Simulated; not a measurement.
# (Al,In) mixing in the structure of AlP

The calculation used an electronic-structure code, DFT PBE, scalar-relativistic, plane waves, PAW. Settings: 420 eV cutoff, 10×10×10 k-mesh, Gaussian smearing of 0.01 eV, no spin polarisation.

The relaxed crystal:

```xyz
6
Lattice="0.0000 2.7537 -2.7537 5.5073 0.0000 0.0000 -2.7537 -5.5073 -2.7537" Properties=species:S:1:pos:R:3 pbc="T T T"
Al    0.0000    0.0000    0.0000
Al    0.0000   -2.7537   -2.7537
Al    2.7537    0.0000   -2.7537
P     1.3768   -1.3768   -4.1305
P     4.1305   -1.3768   -1.3768
P     1.3768    1.3768   -1.3768
```

In takes some of the 3 Al sites (atoms counted from 1 in the order above); cell and atoms are relaxed within the symmetry of each ordered start. The mixing energy is per mixed site over the two end members in this structure and cell, which needn't be the stable phases, so a gain doesn't show that the mixture is stable. These are small ordered cells, not random alloys. Gaps are Kohn–Sham gaps over the whole zone.

```tsv
x(In)	sites with In	ΔH_mix (meV/site)	V (Å³/atom)	excess V (%)	space group	gap (eV)
0.000	none	0.0	20.88	0.00	F-43m (216)	1.63
0.333	3	13.1	22.54	-0.89	Imm2 (44)	1.57
0.667	1 3	15.6	24.38	-0.92	Imm2 (44)	1.17
1.000	all	0.0	26.47	0.00	F-43m (216)	0.44
```

Cost: 4 runs of about 12 core-minutes in all, on Intel Xeon Platinum 8488C (Sapphire Rapids) (shared hosts).